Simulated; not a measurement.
WCl₆: zone-centre modes

Theory: DFT PBE+D3(BJ), scalar-relativistic, plane waves, PAW. Settings: plane waves to 420 eV, k-mesh 6×6×6 (Γ-centred), Gaussian smearing 0.05 eV. Spin–orbit coupling is left out, which can shift energies with elements as heavy as these. No spin polarisation.

The undisturbed cell (relaxed at this level; it needn't be the usual structure):

```xyz
7
Lattice="3.0615 1.7675 5.5897 -3.0615 1.7675 5.5897 0.0000 -3.5351 5.5897" Properties=species:S:1:pos:R:3 pbc="T T T"
W     0.0000    0.0000    0.0000
Cl    0.9200   -1.8969    6.9185
Cl    1.1828    1.7452    6.9185
Cl   -2.1028    0.1517    6.9185
Cl   -0.9200    1.8969    9.8505
Cl   -1.1828   -1.7452    9.8505
Cl    2.1028   -0.1517    9.8505
```

Harmonic modes by finite displacements of 0.02 Å, without the LO–TO term.

**Question.** At this geometry, is the structure stable against these modes?

**Answer.** Yes: no mode is imaginary beyond 10 cm⁻¹, and only the three translations lie near zero.

**Question.** List the wavenumbers in cm⁻¹.

**Answer.** 0, 0, 0, 66, 66, 68, 101, 101, 114, 158, 158, 163, 200, 200, 206, 318, 318, 330, 330, 337, 397.

Cost: 1 run of about 3.1 core-minutes, on Intel Xeon 6975P-C (Granite Rapids) (shared hosts).